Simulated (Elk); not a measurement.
Runs of Elk 11.2.3 (patched build) on MgO. Symmetry: Fm-3m, No. 225, cubic system. The conventional cell has a = 4.194 Å, b = 4.194 Å, c = 4.194 Å, α = 90.00°, β = 90.00°, γ = 90.00°. Mg (site symmetry m-3m) has 6 O at 2.10 Å as nearest neighbours. O (site symmetry m-3m) has 6 Mg at 2.10 Å as nearest neighbours. The cell is a database's computed one.

```tsv
task	level	potentials or basis	band path	tasks	muffin-tin radii	gmaxvr	lmaxapw	rgkmax	gap on the mesh (eV)
band structure	PBEsol	APW+lo	G-X-W-K-G-L-U-W-L-K	[0, 21]	O 1.66, Mg 2.03 bohr	14	9	8	(a)
band structure	PBE	APW+lo	G-X-W-K-G-L-U-W-L-K	[0, 21]	O 1.66, Mg 2.03 bohr	14	9	8	4.87
band structure	TB-mBJ	APW+lo	G-X-W-K-G-L-U-W-L-K	[0, 21]	O 1.66, Mg 2.03 bohr	14	9	8	7.16
band structure	LDA	APW+lo	G-X-W-K-G-L-U-W-L-K	[0, 21]	O 1.66, Mg 2.03 bohr	14	9	8	4.78
```

Alike in all rows: no spin polarisation; cell as given; k mesh 11 × 11 × 11; smearing fermi-dirac 0.05 eV.

Fill in the values left out.

(a) 4.77.

Caveats: this is a model potential without an energy functional, so only levels have meaning (some runs).

Wall time of the runs with 2 atoms in the input: LDA band structure, 9.9 s; PBE band structure, 11 s; PBEsol band structure, 11 s; TB-mBJ band structure, 48 s. They ran on 2 threads of Arm Neoverse V2. Launch command: `OMP_NUM_THREADS=2 elk`. The times give a sense of scale, and aren't a controlled comparison. The hosts were shared, so the times are rough.
